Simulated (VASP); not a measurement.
K2PdC2:

```
CELL_PARAMETERS angstrom
5.11818 0.00000 0.00000
-2.55909 4.43248 0.00000
0.00000 0.00000 5.25814
ATOMIC_POSITIONS crystal
Pd 0.00000 0.00000 0.00000
K 0.33333 0.66667 0.27980
K 0.66667 0.33333 0.72020
C 0.00000 0.00000 0.37980
C 0.00000 0.00000 0.62020
```

The cell comes from a database or a generator and needn't be the stable form of this composition.

```yaml
Program: VASP 6.6.1
Task: single point
Functional: PBE
Potentials_or_basis: VASP PAW PBE potentials, release 64 (Pd, K_sv, C)
Cutoff: 520 eV
k_mesh: 6 × 6 × 5
Occupations: fermi-dirac, width 0.05 eV
Spin: no spin polarisation
```

On this cell: pressure 1.2 GPa; largest force 0.435 eV/Å; band gap on the k mesh 1.83 eV, indirect (least direct gap 1.84 eV).

The same run follows on a disturbed copy (atoms moved at random, drawn with an rms of 0.05 Å):

```
Pd K C
1.0
     5.11818    0.00000    0.00000
    -2.55909    4.43248    0.00000
     0.00000    0.00000    5.25814
Pd K C
1 2 2
Direct
  0.00918 0.00617 0.99654
  0.32929 0.66220 0.28646
  0.65630 0.33178 0.71645
  0.00010 0.00090 0.37772
  0.00321 0.00441 0.62276
```

What changes?

The energy moves by +5.0 meV/atom; pressure 0.5 GPa; largest force 1.509 eV/Å; band gap on the k mesh 1.77 eV, indirect (least direct gap 1.78 eV).

Forces in eV/Å, atoms in the order of the input:
```
Pd  -0.216 -0.126  0.420
K    0.012  0.061 -0.032
K    0.136  0.052  0.012
C    0.083  0.056  1.109
C   -0.015 -0.044 -1.509
```

Stress tensor (GPa, compression positive):
```
 0.99  0.10 -0.01
 0.10  0.95 -0.01
-0.01 -0.01 -0.34
```

Caveats: an odd mesh through Γ misses points on the zone boundary, where band edges often lie.

Run times: of two timed runs behind this (PBE single point; inputs of 5 atoms), the shorter took 88 s of wall time and the longer 5.4 min, on one MPI rank of Intel Xeon Platinum 8259CL (Skylake/Cascade Lake). Launch command: `mpirun -np 1 vasp_std > vasp.out`. The hosts were shared with other jobs.
